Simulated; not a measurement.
# Ge (diamond type): a single-point run

Aim: a sound single-point run of Ge (diamond type). The structure is shown as the input types it.

Method: DFT, r2SCAN, all-electron LAPW, scalar-relativistic.

**Experimental background.**

The values are for bulk germanium in the cubic diamond structure (Fd-3m); all but the Raman line are taken from reference works and serve as general guides rather than fine tests. The room-temperature lattice constant is 0.5658 nm [5] and the density at 298 K is 5.3234 g/cm³ [6]; the two agree to within 0.1%. At room temperature the linear thermal expansion coefficient is 5.8 × 10⁻⁶ /K and the specific heat is 0.31 J/(g K) [7]. The room-temperature elastic constants are C11 = 1.289, C12 = 0.483 and C44 = 0.671, in units of 10¹² dyn/cm² [3]. Coherent inelastic neutron scattering at room temperature puts the zone-centre optical phonon at 9.02 ± 0.02 THz [1]. Micro-Raman scattering with 488 nm excitation gives 301 cm⁻¹ for the same mode in a bulk reference sample [8], which agrees within the neutron uncertainty. At X the neutron frequencies are 2.38 ± 0.02 THz (TA), 7.14 ± 0.02 THz (the degenerate LA/LO mode) and 8.17 ± 0.03 THz (TO) [1]. At L they are 1.87 ± 0.02 THz (TA), 6.63 ± 0.04 THz (LA), 7.27 ± 0.02 THz (the optical mode of L1 symmetry) and 8.55 ± 0.03 THz (TO) [1].

The fundamental gap is indirect, from Γ8 to L6, and magnetotransmission at 1.5 K gives 0.744 ± 0.001 eV [4]. The 1S indirect exciton, measured at 2.1 and 5.1 K, lies at 0.74046 ± 0.00003 eV [4], lower by the exciton binding energy of roughly 4 meV, so it is not itself the band gap. The direct gap at Γ, from magnetoabsorption, is 0.898 ± 0.001 eV at 1.5 K and 0.805 ± 0.001 eV at 293 K [4], a fall of 0.093 eV on warming. Electroreflectance at 10 K gives a valence-band spin-orbit splitting of 0.297 eV [4]. A static calculation without spin-orbit coupling misses the rise of the valence-band top by a third of this splitting, about 0.1 eV, as well as the zero-point lowering of the gaps, and both omissions make its gaps larger. The pressure coefficients are 5 × 10⁻⁶ eV cm²/kgf for the indirect gap and 12 × 10⁻⁶ eV cm²/kgf for the direct gap [9], or about 0.05 and 0.12 eV/GPa. The static dielectric constant at room temperature is 16.0 [7].

Cyclotron and magnetophonon resonance over 30–100 K give electron masses at the L minimum of 0.0807 ± 0.0008 m0 (transverse) and 1.57 ± 0.03 m0 (longitudinal) [2]. At 30 K the electron mass at Γ is 0.0380 ± 0.0005 m0 from piezomagnetoreflectance, and the split-off hole mass is 0.095 ± 0.007 m0 from piezomagnetoabsorption [2]. Cyclotron resonance at 4 K, with the field along [100], [110] and [111] in turn, gives heavy-hole masses of 0.284 ± 0.001, 0.352 ± 0.004 and 0.376 ± 0.001 m0, and light-hole masses of 0.0438 ± 0.0003, 0.0430 ± 0.0003 and 0.0426 ± 0.0002 m0 [2]. These hole masses describe orbits around the field direction, not the band curvature along it.

Sources

[1] a printed reference work, on heat capacities and phonon frequencies of group IV semiconductors
[2] a printed reference work, on effective masses and transport in group IV semiconductors
[3] a printed reference work, on silicon and semiconductor properties for mechanical sensors
[4] a printed reference work, on band gaps and excitons of Group IV semiconductors
[5] a printed reference work, on introduction to compound semiconductors and their properties
[6] a printed reference work, on unit conversions and silicon and germanium properties
[7] a printed reference work, on semiconductor property tables for germanium, silicon, gallium arsenide
[8] "Defect-free high Sn-content GeSn on insulator grown by rapid melting growth" (2016, doi:10.1038/srep38386)
[9] a printed reference work, on pressure dependence of semiconductor energy gaps

This is context; the session makes no direct comparison.

**1. The system as given**

It takes space group Fd-3m (No. 227, cubic). The conventional cell has a = 8.218 Å, b = 8.218 Å, c = 8.218 Å, α = 90.00°, β = 90.00°, γ = 90.00°. Ge (site symmetry -43m) has 4 Ge at 3.56 Å as nearest neighbours.

As a file:

```xyz
2
Lattice="0.0000 4.1092 4.1092 4.1092 0.0000 4.1092 4.1092 4.1092 0.0000" Properties=species:S:1:pos:R:3 pbc="T T T"
Ge   -1.0273   -1.0273   -1.0273
Ge    1.0273    1.0273    1.0273
```

**2. The calculation**

The input, input.yaml:

```yaml
crystal:
  lattice:
    - [0.0, 4.10922624, 4.10922624]
    - [4.10922624, 0.0, 4.10922624]
    - [4.10922624, 4.10922624, 0.0]
  atoms:
    - { symbol: Ge, position: [-0.125, -0.125, -0.125] }
    - { symbol: Ge, position: [0.125, 0.125, 0.125] }
kpoints:
  mp_grid: { grid: [12, 12, 12] }
  band_path:
    path:
      - [0.0, 0.0, 0.0]
      - [0.5, 0.0, 0.5]
      - [0.625, 0.25, 0.625]
      - [0.375, 0.375, 0.75]
      - [0.0, 0.0, 0.0]
      - [0.5, 0.5, 0.5]
      - [0.5, 0.25, 0.75]
      - [0.5, 0.0, 0.5]
    npoints: 8
scf:
  occupations: { method: fermi_dirac, width: 0.08 }
  max_iter: 80
hamiltonian:
  xc: r2scan
  pseudopotentials: { kind: all_electron, lapw: { basis_error: 0.001 } }
output:
  forces: true
  stress: true
  eigenvalues: true
  populations: true
```

Started as:

```sh
$ dft run input.yaml --threads 1 --pin off --max-ram 2048MiB --backend cpu --events-out ev --progress --plain --runs-dir out
```

What happens when this is run?

The run converged and reported no error. Convergence says nothing about whether the input makes sense.

All or some distances are much too long for bonding. The shortest distance in the input is 3.56 Å, between atoms 1 (Ge) and 2 (Ge).

Remedy: restore the intended geometry.

Cost: of two timed runs behind this (inputs of 2 atoms), the shorter took 15 s of wall time and the longer 18 s, on one thread of Intel Xeon Platinum 8375C (Ice Lake). The hosts were shared with other jobs. The program was a development build.
